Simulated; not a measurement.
Set up this calculation, as the native input.

```
Task                                : band structure
Functional                          : PBE
Potentials or basis                 : built-in PAW
Cutoff                              : 420 eV (not typed: the program's choice for these potentials)
k mesh                              : 6 × 6 × 6
Occupations                         : fermi-dirac, width 0.05 eV
Spin                                : collinear spin, ferromagnetic start
Starting moments                    : [1.0, 1.0, 1.0, 1.0, 1.0, 1.0, 1.0, 1.0, 1.0, 0.0, 0.0, 0.0] μB
Path                                : [["G", "L", "B1"], ["B", "Z", "G", "X"], ["Q", "F", "P1", "Z"], ["L", "P"]]
Points for each segment of the path : 10
```

CaNi3:

```xyz
12
Lattice="2.4886 1.4368 7.9971 -2.4886 1.4368 7.9971 0.0000 -2.8736 7.9971" Properties=species:S:1:pos:R:3 pbc="T T T"
Ni    0.0000    0.0000   11.9956
Ni    0.0000    0.0000    7.9779
Ni    0.0000    0.0000   16.0133
Ni    1.2382   -0.7149    9.9408
Ni    0.0000    1.4297    9.9408
Ni   -1.2382   -0.7149    9.9408
Ni   -1.2382    0.7149   14.0504
Ni    0.0000   -1.4297   14.0504
Ni    1.2382    0.7149   14.0504
Ca    0.0000    0.0000    0.0000
Ca    0.0000    0.0000    3.3661
Ca    0.0000    0.0000   20.6251
```

The cell is a database's computed one.

The input as run:

input.yaml

```yaml
crystal:
  lattice:
    - [2.4885700697, 1.4367765996, 7.997061]
    - [-2.4885700697, 1.4367765996, 7.997061]
    - [0.0, -2.8735531992, 7.997061]
  atoms:
    - { symbol: Ni, position: [0.5, 0.5, 0.5], spin: 1.0 }
    - { symbol: Ni, position: [0.33253333, 0.33253333, 0.33253333], spin: 1.0 }
    - { symbol: Ni, position: [0.66746667, 0.66746667, 0.66746667], spin: 1.0 }
    - { symbol: Ni, position: [0.5801995, 0.082655, 0.5801995], spin: 1.0 }
    - { symbol: Ni, position: [0.5801995, 0.5801995, 0.082655], spin: 1.0 }
    - { symbol: Ni, position: [0.082655, 0.5801995, 0.5801995], spin: 1.0 }
    - { symbol: Ni, position: [0.4198005, 0.917345, 0.4198005], spin: 1.0 }
    - { symbol: Ni, position: [0.4198005, 0.4198005, 0.917345], spin: 1.0 }
    - { symbol: Ni, position: [0.917345, 0.4198005, 0.4198005], spin: 1.0 }
    - { symbol: Ca, position: [0.0, 0.0, 0.0] }
    - { symbol: Ca, position: [0.14030533, 0.14030533, 0.14030533] }
    - { symbol: Ca, position: [0.85969467, 0.85969467, 0.85969467] }
hamiltonian:
  xc: pbe
  pseudopotentials: { kind: paw }
magnetization:
  spin_polarized: true
kpoints:
  mp_grid: { grid: [6, 6, 6] }
  band_path:
    path:
      - [[0.0, 0.0, 0.0], [0.5, 0.0, 0.0], [0.5, 0.1881858812, -0.1881858812]]
      - [[0.8118141188, 0.5, 0.1881858812], [0.5, 0.5, 0.5], [0.0, 0.0, 0.0], [0.3440929406, 0.0, -0.3440929406]]
      - [[0.6559070594, 0.3440929406, 0.0], [0.5, 0.5, 0.0], [0.6559070594, 0.6559070594, 0.1881858812], [0.5, 0.5, 0.5]]
      - [[0.5, 0.0, 0.0], [0.8118141188, 0.3440929406, 0.3440929406]]
    npoints: 10
scf:
  occupations: { method: fermi_dirac, width: 0.05 }
  n_extra_bands: 30
output:
  forces: true
  stress: true
  eigenvalues: true
  fatbands: false
  write_density: true
  write_potential: true
  elf: true
  volumetric_format: npy
```

Potentials or basis: built-in PAW.

Command:

```bash
$ dft run input.yaml --threads 4 --pin off --max-ram 11264MiB --backend cpu --events-out ev --progress --plain --runs-dir out
```

Results of the run:

```yaml
Pressure: 2.7 GPa
Largest_force: 0.029 eV/Å
Band_gap_on_the_k_mesh: none (metal or under the smearing width)
Net_moment: 2.35 μB per cell
Absolute_moment: 3.18 μB per cell
Site_moments: Ni +0.18, +0.36, +0.31; Ca -0.02, -0.03 μB
```

It took 2.7 min on 4 threads of Intel(R) Xeon(R) Processor @ 2.50GHz (Skylake/Cascade Lake), on a shared host, peak memory 2 GiB.
